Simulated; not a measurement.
The system is SiO2.

```
CELL_PARAMETERS angstrom
4.91656 0.00000 0.00000
-2.45828 4.25786 0.00000
0.00000 0.00000 5.43163
ATOMIC_POSITIONS crystal
Si 0.46880 0.00000 0.66667
Si 0.53120 0.53120 0.00000
Si 0.00000 0.46880 0.33333
O 0.73144 0.14454 0.45218
O 0.85546 0.58690 0.11885
O 0.41310 0.26856 0.78551
O 0.26856 0.41310 0.21449
O 0.58690 0.85546 0.88115
O 0.14454 0.73144 0.54782
```

The cell comes from a database or a generator and needn't be the stable form of this composition.

```yaml
Program: an electronic-structure code
Task: relaxation of cell and atoms
Functional: PBE
Dispersion: D3(BJ)
Potentials_or_basis: built-in PAW
Cutoff: "420 eV (not typed: the program's choice for these potentials)"
k_mesh: 6 × 6 × 5
Occupations: fermi-dirac, width 0.05 eV
Spin: no spin polarisation
```

At the start: volume 12.63 Å³/atom.

Task: How do energy, volume and symmetry change on relaxing?

Result: It ends after 5 steps; space group P3_221 (No. 154, to 0.05 Å).

Step by step:
| step | energy change (eV) | largest force (eV/Å) | volume (Å³) |
| --- | --- | --- | --- |
| 1 | 0.0000 | 0.2914 | 113.71 |
| 2 | -0.0133 | 0.1918 | 114.57 |
| 3 | -0.0183 | 0.0634 | 115.46 |
| 4 | -0.0307 | 0.0117 | 113.69 |
| 5 | -0.0306 | 0.0117 | 113.69 |

Final structure:
```xyz
9
Lattice="4.9182 0.0000 0.0000 -2.4591 4.2592 0.0000 0.0000 0.0000 5.4273" Properties=species:S:1:pos:R:3 pbc="T T T"
Si    2.2937    0.0000    3.6182
Si    1.3122    2.2728    0.0000
Si   -1.1469    1.9864    1.8091
O     3.2381    0.5832    2.4273
O     2.7940    2.5127    0.6182
O     1.3451    1.1633    4.2364
O     0.3350    1.7465    1.1909
O     0.7791    3.6761    4.8091
O    -1.1140    3.0959    3.0000
```

Caveat: the plane-wave basis is chosen anew once the cell has moved, so the energies of steps on either side of that aren't comparable; the pressure holds a Pulay correction of +0.6 GPa for the finite cutoff.

Run time: the PBE+D3(BJ) cell relaxation behind this (9 atoms in its input) took 12 s of wall time on 4 threads of Arm Neoverse V2, with a peak memory of 0.43 GiB. The command was `dft run input.yaml --threads 4 --pin off --max-ram 11264MiB --backend cpu --events-out ev --progress --plain --runs-dir out`. The host was shared, so the time is rough. The program was a development build.
